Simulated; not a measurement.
Runs of the program on CaPd. It takes space group Pm-3m (No. 221, cubic). Conventional cell: a = 3.506 Å, b = 3.506 Å, c = 3.506 Å, α = 90.00°, β = 90.00°, γ = 90.00°. Around Pd (site symmetry m-3m) lie 8 Ca at 3.04 Å. Ca (site symmetry m-3m) has 8 Pd at 3.04 Å as nearest neighbours. The cell comes from a database or a generator and needn't be the stable form of this composition.

```tsv
task	level	cell	cutoff (eV)	smearing	gap on the mesh (eV)	pressure (GPa)	relaxed volume (Å³/atom)
relaxation of cell and atoms	PBE+D4	relaxed from: volume scaled by 1.04	-	methfessel-paxton 0.2 eV	-	0.0	(a)
single point	PBE	as given	186	fermi-dirac 0.05 eV	none	1.8	-
single point	PBE	atoms moved at random, drawn with an rms of 0.05 Å	198	fermi-dirac 0.05 eV	none	2.0	-
relaxation of cell and atoms	LDA+D3(BJ)	relaxed from: cell strained at random at fixed volume	-	gaussian 0.05 eV	-	0.0	18.68
```

Alike in all rows: potentials or basis all-electron LAPW, scalar-relativistic; no spin polarisation; k mesh 8 × 8 × 8; basis error allowed 0.001 eV/atom.

Task: Estimate the missing entries.

Result: (a) 21.60.

Caveats: the dispersion damping was fitted for another functional or another form of the correction (some runs).

A k mesh can miss the band edges, and the runs leave out spin-orbit coupling on Pd.

A gap of «none» marks a metal or a gap under the smearing width.

The runs don't all hold the same shells in valence.

Wall times with 2 atoms in the input: PBE+D4 cell relaxation, 26 s; PBE single point (2 runs), 9 s to 1.9 min each; LDA+D3(BJ) cell relaxation, 5.8 min. They ran on one thread of Arm Neoverse V1. The times give a sense of scale, and aren't a controlled comparison. The hosts were shared with other jobs. The program was a development build.
